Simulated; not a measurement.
Free-standing chains of the atoms of AlAs, named by their start (strip: triangular double chain, ladder: square double chain); atoms and period are relaxed, and energies count from relaxed bulk AlAs (F-43m, 22.84 Å³/atom, gap on the mesh 1.34 eV).

Computed with an electronic-structure code, DFT PBEsol, scalar-relativistic, plane waves, PAW.

Cutoff 420 eV, Gaussian smearing of 0.05 eV, energies at zero smearing, symmetry of each start kept, collinear spin where a moment is listed.

```json
{"start": "linear chain", "atoms": "2", "k mesh": "1×1×15", "excess energy (eV per host atom)": "1.818", "period (Å)": "4.346", "gap on the mesh (eV)": "0.28", "highest filled level or Fermi level under vacuum (eV)": "-"}
{"start": "dimerised chain", "atoms": "2", "k mesh": "1×1×15", "excess energy (eV per host atom)": "1.818", "period (Å)": "4.348", "gap on the mesh (eV)": "0.28", "highest filled level or Fermi level under vacuum (eV)": "-"}
{"start": "zigzag chain", "atoms": "2", "k mesh": "1×1×16", "excess energy (eV per host atom)": "1.492", "period (Å)": "4.071", "gap on the mesh (eV)": "0.43", "highest filled level or Fermi level under vacuum (eV)": "-"}
{"start": "ladder chain", "atoms": "4", "k mesh": "1×1×15", "excess energy (eV per host atom)": "0.870", "period (Å)": "4.176", "gap on the mesh (eV)": "0.73", "highest filled level or Fermi level under vacuum (eV)": "5.48"}
{"start": "strip chain", "atoms": "2", "k mesh": "1×1×27", "excess energy (eV per host atom)": "1.370", "period (Å)": "2.586", "gap on the mesh (eV)": "0", "highest filled level or Fermi level under vacuum (eV)": "-"}
```

Zero in every row: size of the moment (μB per cell).

An odd mesh misses points on the zone edge, so a gap read on it can be too wide.

Each run keeps its start's symmetry and one magnetic start, so lower states can exist. Rows stand on unlike meshes and boxes, so starts that end alike can differ by a few hundredths of an eV per atom.

Cost: 5 runs of about 3.4 core-minutes in all, on AMD EPYC 9R45 (Zen 5) (shared hosts).